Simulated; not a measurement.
Theory: DFT PBEsol, scalar-relativistic, plane waves, PAW. Settings: cutoff 420 eV, Γ-centred meshes no coarser than 0.19 Å⁻¹ for metals and 0.3 Å⁻¹ for insulators (2π included), Gaussian smearing.

Temperature and zero-point effects are left out. Only the structures computed here compete, so a lower one can exist. The k mesh leaves about 4 meV/atom of noise in metals. None of the runs of these structures that had spin kept a moment. The lowest one's last run had no spin.

13 distinct structures were compared, and only named types are asked about.

Question: Which is lower for Pd, the simple hexagonal or the fcc structure, and by how much?

Answer: The fcc structure, by 301 meV/atom. It takes 14.5 Å³/atom against 15.7.

Question: Which is lower for Pd, the simple hexagonal or the bcc structure, and by how much?

Answer: The bcc structure, by 246 meV/atom. It takes 14.7 Å³/atom against 15.7.

Question: Which is lower for Pd, the bcc or the simple cubic structure, and by how much?

Answer: The bcc structure, by 547 meV/atom. It takes 14.7 Å³/atom against 16.9.

Cost: 28 of the runs behind this (PBEsol cell relaxation) took 2 s to 16 min of wall time each (median 13 s), on 1 to 8 threads of various Arm Neoverse and Intel Xeon processors (where recorded). Some hosts were shared, so the times are rough. The program was a development build.
